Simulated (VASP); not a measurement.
# FePt3 (Isoferroplatinum) (Pm-3m) in VASP: a series of runs

Runs on FePt3 (Isoferroplatinum). Level: PBE. Tasks: single point.

Everything below comes from runs of VASP 6.6.1. Logs are shortened: lines on timing, memory, paths and dates and some standing lists are left out, and cuts for length are marked.

## 1. The structure

It takes space group Pm-3m (No. 221, cubic). Conventional cell: a = 3.864 Å, b = 3.864 Å, c = 3.864 Å, α = 90.00°, β = 90.00°, γ = 90.00°. Pt (site symmetry 4/mmm) has 8 Pt at 2.73 Å and 4 Fe at 2.73 Å as nearest neighbours. Fe (site symmetry m-3m) is surrounded by 12 Pt at 2.73 Å.

## 2. Single point, PBE, collinear spin, ferromagnetic start

Input file INCAR:

```
ALGO = Fast
EDIFF = 1E-7
ENCUT = 520
GGA = PE
ISIF = 2
ISMEAR = -1
ISPIN = 2
LASPH = True
LCHARG = False
LMAXMIX = 4
LORBIT = 11
LREAL = False
LWAVE = False
MAGMOM = 0 0 0 4.5
NELM = 150
PREC = Accurate
SIGMA = 0.05
```

Input file KPOINTS:

```
k-points
0
Gamma
  7 7 7
```

Input file POSCAR:

```
FePt3
1.0
    3.8640000000      0.0000000000      0.0000000000
    0.0000000000      3.8640000000      0.0000000000
    0.0000000000      0.0000000000      3.8640000000
Pt Fe
3 1
Direct
    0.5000000000      0.5000000000      0.0000000000
    0.5000000000      0.0000000000      0.5000000000
    0.0000000000      0.5000000000      0.5000000000
    0.0000000000      0.0000000000      0.0000000000
```

Potentials or basis: VASP PAW PBE potentials, release 64 (Pt, Fe).

Command:

```console
> cat potpaw_PBE.64/Pt/POTCAR potpaw_PBE.64/Fe/POTCAR > POTCAR
> mpirun -np 1 vasp_std > vasp.out
```

OUTCAR:

```text
EDIFF = 1E-7
   ENCUT = 520
   GGA = PE
   ISIF = 2
   ISMEAR = -1
   ISPIN = 2
   LASPH = True
   LORBIT = 11
   LREAL = False
   NELM = 150
   PREC = Accurate

 ion  position               nearest neighbor table
   1  0.500  0.500  0.000-   2 2.73   3 2.73   4 2.73   2 2.73   3 2.73   2 2.73   4 2.73   2 2.73
                             3 2.73   4 2.73   3 2.73   4 2.73
   2  0.500  0.000  0.500-   1 2.73   3 2.73   4 2.73   1 2.73   4 2.73   1 2.73   3 2.73   1 2.73
                             3 2.73   4 2.73   4 2.73   3 2.73
   3  0.000  0.500  0.500-   1 2.73   2 2.73   4 2.73   1 2.73   4 2.73   2 2.73   4 2.73   4 2.73
                             1 2.73   2 2.73   1 2.73   2 2.73
   4  0.000  0.000  0.000-   1 2.73   2 2.73   3 2.73   2 2.73   3 2.73   1 2.73   3 2.73   3 2.73
                             1 2.73   2 2.73   2 2.73   1 2.73

  LATTYP: Found a simple cubic cell.
 ALAT       =     3.8640000000

  Lattice vectors:

 A1 = (   3.8640000000,   0.0000000000,   0.0000000000)
 A2 = (   0.0000000000,   3.8640000000,   0.0000000000)
 A3 = (   0.0000000000,   0.0000000000,   3.8640000000)

Analysis of symmetry for initial positions (statically):
=====================================================================
 Subroutine PRICEL returns:
 Original cell was already a primitive cell.

 Routine SETGRP: Setting up the symmetry group for a
 simple cubic supercell.

 Subroutine GETGRP returns: Found 48 space group operations
 (whereof 48 operations were pure point group operations)
 out of a pool of 48 trial point group operations.

The static configuration has the point symmetry O_h .

Analysis of symmetry for dynamics (positions and initial velocities):
=====================================================================
 Subroutine PRICEL returns:
 Original cell was already a primitive cell.

 Routine SETGRP: Setting up the symmetry group for a
 simple cubic supercell.

 Subroutine GETGRP returns: Found 48 space group operations
 (whereof 48 operations were pure point group operations)
 out of a pool of 48 trial point group operations.

The dynamic configuration has the point symmetry O_h .

Analysis of structural, dynamic, and magnetic symmetry:
=====================================================================
 Subroutine PRICEL returns:
 Original cell was already a primitive cell.

 Routine SETGRP: Setting up the symmetry group for a
 simple cubic supercell.

 Subroutine GETGRP returns: Found 48 space group operations
 (whereof 48 operations were pure point group operations)
 out of a pool of 48 trial point group operations.

The overall configuration has the point symmetry O_h .

 Subroutine INISYM returns: Found 48 space group operations
 (whereof 48 operations are pure point group operations),
 and found     1 'primitive' translations

----------------------------------------------------------------------------------------

                                     Primitive cell

  volume of cell :      57.6914

  direct lattice vectors                    reciprocal lattice vectors
     3.864000000  0.000000000  0.000000000     0.258799172  0.000000000  0.000000000
     0.000000000  3.864000000  0.000000000     0.000000000  0.258799172  0.000000000
     0.000000000  0.000000000  3.864000000     0.000000000  0.000000000  0.258799172

  length of vectors
     3.864000000  3.864000000  3.864000000     0.258799172  0.258799172  0.258799172

  position of ions in fractional coordinates (direct lattice)
     0.500000000  0.500000000  0.000000000
     0.500000000  0.000000000  0.500000000
     0.000000000  0.500000000  0.500000000
     0.000000000  0.000000000  0.000000000

  ion indices of the primitive-cell ions
   primitive index   ion index
                 1           1
                 2           2
                 3           3
                 4           4

----------------------------------------------------------------------------------------

 KPOINTS: k-points

Automatic generation of k-mesh.
 Grid dimensions read from file:
 generate k-points for:    7    7    7

 Generating k-lattice:

  Cartesian coordinates                     Fractional coordinates (reciprocal lattice)
     0.036971310  0.000000000  0.000000000     0.142857143  0.000000000  0.000000000
     0.000000000  0.036971310  0.000000000     0.000000000  0.142857143  0.000000000
     0.000000000  0.000000000  0.036971310     0.000000000  0.000000000  0.142857143

  Length of vectors
     0.036971310  0.036971310  0.036971310

  Shift w.r.t. Gamma in fractional coordinates (k-lattice)
     0.000000000  0.000000000  0.000000000

 Subroutine IBZKPT returns following result:
 ===========================================

 Found     20 irreducible k-points:

 Following reciprocal coordinates:
            Coordinates               Weight
  0.000000  0.000000  0.000000      1.000000
  0.142857  0.000000  0.000000      6.000000
  0.285714  0.000000  0.000000      6.000000
  0.428571  0.000000  0.000000      6.000000
  0.142857  0.142857  0.000000     12.000000
  0.285714  0.142857  0.000000     24.000000
[... 12 lines left out ...]
  0.428571  0.428571  0.285714     24.000000
  0.428571  0.428571  0.428571      8.000000
   k-points           NKPTS =     20   k-points in BZ     NKDIM =     20   number of bands    NBANDS=     25
   number of dos      NEDOS =    301   number of ions     NIONS =      4
   total plane-waves  NPLWV =  27000
   dimension x,y,z NGX =    30 NGY =   30 NGZ =   30
   dimension x,y,z NGXF=    60 NGYF=   60 NGZF=   60
   ions per type =               3   1
   NGX,Y,Z   is equivalent  to a cutoff of  12.91, 12.91, 12.91 a.u.
   NGXF,Y,Z  is equivalent  to a cutoff of  25.81, 25.81, 25.81 a.u.
 SYSTEM =  unknown system
   PREC   = accura    normal or accurate (medium, high low for compatibility)
   ISTART =      0    job   : 0-new  1-cont  2-samecut
   ICHARG =      2    charge: 1-file 2-atom 10-const
   ISPIN  =      2    spin polarized calculation?
   LNONCOLLINEAR =      F non collinear calculations
   LSORBIT =      F    spin-orbit coupling
   LASPH  =      T    aspherical Exc in radial PAW
   ENCUT  =  520.0 eV  38.22 Ry    6.18 a.u.   7.18  7.18  7.18*2*pi/ulx,y,z
   NELM   =    150;   NELMIN=  2; NELMDL= -5     # of ELM steps
   EDIFF  = 0.1E-06   stopping-criterion for ELM
   LREAL  =      F    real-space projection
   EDIFFG = 0.1E-05   stopping-criterion for IOM
   NSW    =      0    number of steps for IOM
   IBRION =     -1    ionic relax: 0-MD 1-quasi-New 2-CG
   NFREE  =      0    steps in history (QN), initial steepest desc. (CG)
   ISIF   =      2    stress and relaxation
   ISYM   =      2    0-nonsym 1-usesym 2-fastsym
   POTIM  = 0.5000    time-step for ionic-motion
   TEBEG  =    0.0;   TEEND  =   0.0 temperature during run
   PSTRESS=    0.0 pullay stress
   NELECT =      38.0000    total number of electrons
   NUPDOWN=      -1.0000    fix difference up-down
   EMIN   =  10.00;   EMAX   =-10.00  energy-range for DOS
   EFERMI =   0.00;   METHOD = LEGACY
   ISMEAR =    -1;   SIGMA  =   0.05  broadening in eV -4-tet -1-fermi 0-gaus
   EFERMI_NEDOS =   21; number of points for ismear=-14 and -15
   IALGO  =     68    algorithm
   IMIX   =      4    mixing-type and parameters
     AMIX     =   0.40;   BMIX     =  1.00
     AMIX_MAG =   1.60;   BMIX_MAG =  1.00
  volume/ion in A,a.u.               =      14.42        97.33
  Fermi-wavevector in a.u.,A,eV,Ry     =   1.424401  2.691727 27.605105  2.028918
  Thomas-Fermi vector in A             =   2.544896
   LORBIT       =     11    0 simple, 1 ext, 2 COOP (PROOUT), +10 PAW based schemes
   GGA     = PE    functional components
   LHFCALC =     F    Hartree Fock is set to
   AEXX    =    0.0000 exact exchange contribution
   IVDW    =     0    specifies the selected vdW correction
   LEPSILON=     F    determine dielectric tensor
   LRPA    =     F    only Hartree local field effects (RPA)
 spin polarized calculation
 RMM-DIIS sequential band-by-band and
  energy-cutoff  :      520.00
  volume of cell :       57.69
 maximum number of plane-waves:      1571
 NGX is ok and might be reduce to    30
   NGX = 15   NGY = 15   NGZ = 15

 number of electron      37.9999987 magnetization       4.2522421

 Free energy of the ion-electron system (eV)
  ---------------------------------------------------
  ext. energy  EPLUGINS =         0.00000000
  ---------------------------------------------------
  free energy    TOTEN  =       -27.26130249 eV

  energy without entropy =      -27.21280675  energy(sigma->0) =      -27.23705462

 E-fermi :  10.2999     XC(G=0): -13.2840

 val. band max:       10.2964591060   @ k =   0.4286   0.4286   0.0000
 cond. band min:      10.3293030477   @ k =   0.2857   0.1429   0.0000
 fundamental gap:      0.0328439416
 Fermi energy:        10.2999348689

 spin component 1

 k-point     1 :       0.0000    0.0000    0.0000
  band No.  band energies     occupation
      1       0.1058      1.00000
      2       2.8476      1.00000
      3       3.4898      1.00000
      4       3.4898      1.00000
      5       3.7025      1.00000
      6       3.7025      1.00000
[... 549 lines left out ...]
     24      11.0412      0.00000
     25      15.6301      0.00000
 Fermi energy:        10.2999348689

 spin component 2

 k-point     1 :       0.0000    0.0000    0.0000
  band No.  band energies     occupation
      1       0.1970      1.00000
      2       3.0337      1.00000
      3       3.9684      1.00000
      4       3.9684      1.00000
      5       4.0632      1.00000
      6       4.0632      1.00000
[... 549 lines left out ...]
     24      11.6674      0.00000
     25      16.0900      0.00000

------------------------ aborting loop because EDIFF is reached ----------------------------------------

  FORCE on cell =-STRESS in cart. coord.  units (eV):
  Direction    XX          YY          ZZ          XY          YZ          ZX
  --------------------------------------------------------------------------------------
  -------------------------------------------------------------------------------------
  Total        3.1462911      3.1462911      3.1462911     -0.0000000     -0.0000000      0.0000000
  in kB       87.3772028     87.3772028     87.3772028     -0.0000000     -0.0000000      0.0000000
  external PRESSURE =      87.3772028 kB  Pullay stress =       0.0000000 kB

 VOLUME and BASIS-vectors are now :
 -----------------------------------------------------------------------------
  energy-cutoff  :      520.00
  volume of cell :       57.69
      direct lattice vectors                 reciprocal lattice vectors
     3.864000000  0.000000000  0.000000000     0.258799172  0.000000000  0.000000000
     0.000000000  3.864000000  0.000000000     0.000000000  0.258799172  0.000000000
     0.000000000  0.000000000  3.864000000     0.000000000  0.000000000  0.258799172

 POSITION                                       TOTAL-FORCE (eV/Angst)
 -----------------------------------------------------------------------------------
      1.93200      1.93200      0.00000         0.000000      0.000000      0.000000
      1.93200      0.00000      1.93200         0.000000      0.000000      0.000000
      0.00000      1.93200      1.93200         0.000000      0.000000      0.000000
      0.00000      0.00000      0.00000         0.000000      0.000000      0.000000
 -----------------------------------------------------------------------------------
    total drift:                                0.000000      0.000000     -0.000000

  FREE ENERGIE OF THE ION-ELECTRON SYSTEM (eV)
  ---------------------------------------------------
  free  energy   TOTEN  =       -27.2613024943 eV

  energy  without entropy=      -27.2128067532  energy(sigma->0) =      -27.23705462

 total charge

# of ion       s       p       d       tot
------------------------------------------
    1        0.682   0.649   8.064   9.394
    2        0.682   0.649   8.064   9.394
    3        0.682   0.649   8.064   9.394
    4        0.387   0.433   6.062   6.882
--------------------------------------------------
tot          2.434   2.379  30.252  35.065

 magnetization (x)

# of ion       s       p       d       tot
------------------------------------------
    1       -0.007  -0.035   0.381   0.339
    2       -0.007  -0.035   0.381   0.339
    3       -0.007  -0.035   0.381   0.339
    4        0.012   0.016   3.163   3.191
--------------------------------------------------
tot         -0.009  -0.089   4.306   4.208
```

Wall time 3.1 min (1 thread of Intel Xeon Platinum 8175M at 2.50GHz (Skylake/Cascade Lake), shared host); peak memory 0.21 GiB.

What came out:

| Property | Result |
| --- | --- |
| Free energy | -27.2613 eV |
| Pressure | 8.7 GPa |
| Band gap on the k mesh | none (metal or under the smearing width) |
| Net moment | 4.25 μB per cell |
| Site moments | Pt +0.34; Fe +3.19 μB |
| Valence electrons inside the program's atomic spheres | Pt 9.39; Fe 6.88 |

Levels at points of the mesh, in eV from the Fermi level:
Spin up:
| k point | band 19 | band 20 | band 21 | band 22 | band 23 | band 24 |
| --- | --- | --- | --- | --- | --- | --- |
| (0.00, 0.00, 0.00) | 0.41 | 0.41 | 0.41 | 1.54 | 1.54 | 1.54 |
Spin down:
```csv
k point,band 12,band 13,band 14,band 15,band 16,band 17,band 18,band 19,band 20,band 21
"(0.00, 0.00, 0.00)",-1.09,0.21,0.73,0.73,0.73,0.97,0.97,1.15,1.15,1.15
```

(Part 1 of 2 ends here.)
